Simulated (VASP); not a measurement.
LaSe:

```
La Se
1.0
     0.00000    3.03000    3.03000
     3.03000    0.00000    3.03000
     3.03000    3.03000    0.00000
La Se
1 1
Direct
  0.00000 0.00000 0.00000
  0.50000 0.50000 0.50000
```

- Program: VASP 6.6.1
- Task: relaxation of cell and atoms
- Functional: PBE
- Potentials or basis: VASP PAW PBE potentials, release 64 (La, Se)
- Cutoff: 300 eV
- k mesh: 5 × 5 × 5
- Occupations: methfessel-paxton, width 0.1 eV
- Spin: no spin polarisation

At the start: pressure 1.4 GPa; volume 27.82 Å³/atom.

**Question.** How do energy, volume and symmetry change on relaxing?

**Answer.** Over 3 steps the energy falls by 2.5 meV/atom and the volume is 28.38 Å³/atom (+2.0 %); space group Fm-3m (No. 225, to 0.05 Å).

The path:
```tsv
step	energy change (eV)	largest force (eV/Å)	pressure (GPa)	volume (Å³)
1	0.0000	0.0000	1.44	55.64
2	-0.0017	0.0000	-1.09	57.67
3	-0.0049	0.0000	-0.01	56.75
```

Final structure:
```
La Se
1.0
     0.00000    3.05013    3.05013
     3.05013    0.00000    3.05013
     3.05013    3.05013    0.00000
La Se
1 1
Direct
  0.00000 0.00000 0.00000
  0.50000 0.50000 0.50000
```

The PBE cell relaxation behind this (2 atoms in its input) took 17 s of wall time on one MPI rank of Intel Xeon Platinum 8259CL (Skylake/Cascade Lake). The command was `mpirun -np 1 vasp_std > vasp.out`. The host was shared with other jobs, which can slow a run.
